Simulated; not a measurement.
A 4-atom cell of Cd2TeSe (P-4m2) from a materials database, relaxed with r2SCAN: it is tetragonal, P-4m2 (No. 115); a = 4.496 Å, c = 6.324 Å in the conventional setting, 31.95 Å³ an atom. Around Cd lie 2 Se at 2.68 Å and 2 Te at 2.81 Å; around Te lie 4 Cd at 2.81 Å; around Se lie 4 Cd at 2.68 Å. The primitive cell holds 4 atoms in 127.82 Å³. (Simulation; spin polarisation is off.)

Computed values: HSE06 (4×4×4) gives a least gap of 1.32 eV, direct. r2SCAN's ε∞ is 7.17.

Question: What is the density?

Answer: The cell holds 2 Cd, 1 Te, 1 Se: M = 2×112.414 + 1×127.600 + 1×78.971 = 431.40 u in V = 127.82 Å³. ρ = 1.66054 × M/V = 1.66054 × 431.40/127.82 = 5.604 g/cm³, for the static r2SCAN lattice.

Question: At what wavelength does absorption set in by HSE06, excitons left aside?

Answer: λ = 1239.84 eV nm/E: 939 nm for the least gap. That lies in the infrared.

Question: What refractive index and reflectivity at normal incidence follow, below the gap and above the phonons?

Answer: n = √7.17 = 2.678; R = ((n − 1)/(n + 1))² = (1.678/3.678)² = 20.8 % a face.

Spin-orbit coupling is left out, which matters wherever the heavy atoms make up the band edges.

The meshes of the hybrids are coarse, so their gaps aren't converged to the digits shown.

Timing: 6 timed runs behind this (inputs of 4 atoms) took 9.1 s to 5.3 min of wall time each (median 53 s), on 2 threads of Arm Neoverse V1. Of these: r2SCAN relaxation, 75 s; HSE06 single point, 3 min. Each time covers all that its run computed. The hosts were shared with other jobs. The program was a development build.
